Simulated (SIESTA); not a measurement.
The system is MnGeO3.

```
CELL_PARAMETERS angstrom
2.50924 1.44871 4.77972
-2.50924 1.44871 4.77972
0.00000 -2.89742 4.77972
ATOMIC_POSITIONS crystal
Ge 0.84304 0.84304 0.84304
Ge 0.15696 0.15696 0.15696
Mn 0.36294 0.36294 0.36294
Mn 0.63706 0.63706 0.63706
O 0.79343 0.43879 0.04474
O 0.43879 0.04474 0.79343
O 0.04474 0.79343 0.43879
O 0.20657 0.56121 0.95526
O 0.56121 0.95526 0.20657
O 0.95526 0.20657 0.56121
```

The cell comes from a database or a generator and needn't be the stable form of this composition.

| Item | Value |
| --- | --- |
| Program | SIESTA 5.4.2 |
| Task | single point |
| Functional | PBEsol |
| Potentials or basis | PseudoDojo 0.4 standard (PBEsol files) |
| Basis | DZP (energy shift 0.003 Ry; two zetas on semicore shells) |
| Grid cutoff | 800 Ry |
| Energy shift | 0.003 Ry |
| k mesh | 7 × 7 × 7 |
| Occupations | fermi-dirac, width 0.05 eV |
| Spin | collinear spin, ferromagnetic start |
| Starting moments | [0.0, 0.0, 4.0, 4.0, 0.0, 0.0, 0.0, 0.0, 0.0, 0.0] μB |

On this cell: pressure 4.3 GPa; largest force 0.636 eV/Å; net moment 10.00 μB per cell; site moments Ge +0.00; Mn +4.80; O +0.07 μB; band gap on the k mesh 0.79 eV, indirect (least direct gap 0.87 eV).

The same run follows on a disturbed copy (atoms moved at random, drawn with an rms of 0.05 Å):

```xyz
10
Lattice="2.5092 1.4487 4.7797 -2.5092 1.4487 4.7797 0.0000 -2.8974 4.7797" Properties=species:S:1:pos:R:3 pbc="T T T"
Ge   -0.0097   -0.0455   12.0707
Ge    0.0252    0.0332    2.2394
Mn   -0.0296   -0.0021    5.2272
Mn    0.0045   -0.0260    9.1231
O     0.9077    1.6764    6.1026
O     1.0287   -1.5683    6.1296
O    -1.8917   -0.0792    6.1102
O    -0.8477   -1.6434    8.2632
O    -0.9608    1.6264    8.2216
O     1.8747    0.0692    8.1971
```

**Question.** What changes?

**Answer.** The energy moves by +16.9 meV/atom; pressure 5.6 GPa; largest force 2.171 eV/Å; net moment 10.00 μB per cell; site moments Ge +0.00; Mn +4.81, +4.79; O +0.06, +0.07, +0.08 μB; band gap on the k mesh 0.74 eV, indirect (least direct gap 0.79 eV).

Forces in eV/Å, atoms in the order of the input:
```
Ge   1.223  1.645  0.717
Ge  -0.352 -0.956  0.366
Mn   0.101 -0.031  0.143
Mn   0.176  0.439 -0.410
O   -0.198 -0.323 -0.709
O   -0.728  0.130 -1.293
O    0.567  0.295 -0.710
O   -0.304 -0.194 -0.020
O   -0.391 -1.189  1.110
O   -0.093  0.185  0.807
```

Stress tensor (GPa, compression positive):
```
 6.98  1.70 -0.61
 1.70  4.80 -1.39
-0.61 -1.39  4.98
```

Caveats: short orbitals over semicore shells can move pressures by several GPa; an odd mesh through Γ misses points on the zone boundary, where band edges often lie; the basis of atomic orbitals isn't converged, which shifts pressures, moduli and gaps; only a ferromagnetic start was run, and an antiferromagnetic order may lie lower in energy.

Cost: two timed runs behind this (PBEsol single point; inputs of 10 atoms) took 11 min of wall time each, on one thread of Arm Neoverse V1. Launch command of the longer: `siesta < MnGeO3.fdf > MnGeO3.out 2>&1`. The hosts were shared with other jobs.
